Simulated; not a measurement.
# Structures of MgSe: which is lowest?

Plane-wave DFT with scalar-relativistic PAW potentials, cutoff 420 eV, Γ-centred meshes chosen by cell and gap, Gaussian smearing with energies taken to zero width. Every cell was relaxed (cell and atoms) in a run of its own, within the symmetry of its start. Functional: PBEsol.

Relaxed structures (starts from databases or built by putting these elements on another compound's sites):
A. P6_3/mmc, 4 atoms in the computed cell, a = 3.830 Å, c = 6.396 Å; sites (symmetry × multiplicity) Mg -3m. × 2, Se -6m2 × 2; start: built
B. Fm-3m, 2 atoms in the computed cell, a = 5.451 Å; sites (symmetry × multiplicity) Mg m-3m × 4, Se m-3m × 4; start: database
C. P6_3mc, 4 atoms in the computed cell, a = 4.220 Å, c = 6.783 Å; sites (symmetry × multiplicity) Mg 3m. × 2, Se 3m. × 2; start: database
D. F-43m, 2 atoms in the computed cell, a = 5.938 Å; sites (symmetry × multiplicity) Mg -43m × 4, Se -43m × 4; start: database

Rank them by energy. Could pressure change the order?

```tsv
structure	group	E − E(lowest) (meV/atom)	V (Å³/atom)	gap on mesh (eV)
B	Fm-3m	0.0	20.24	1.77
A	P6_3/mmc	9.0	20.31	2.35
C	P6_3mc	44	26.15	2.52
D	F-43m	50	26.17	2.52
```

B is lowest, 9 meV/atom under A. The lowest is also the densest of these, so pressure wouldn't bring one of the others in at first order. Other structures may lie lower than all of these, and vibrations aren't counted.

Time and hardware: 4 timed runs behind this (PBEsol cell relaxation; inputs of 2 to 4 atoms) took 2.5 to 27 s of wall time each, on 1 to 2 threads of Arm Neoverse N1 or Arm Neoverse V2. Launch command of the longest: `dft run input.yaml --threads 1 --pin off --max-ram 2560MiB --backend cpu --events-out ev --progress --plain --runs-dir out`. The hosts were shared, and the program was a development build.
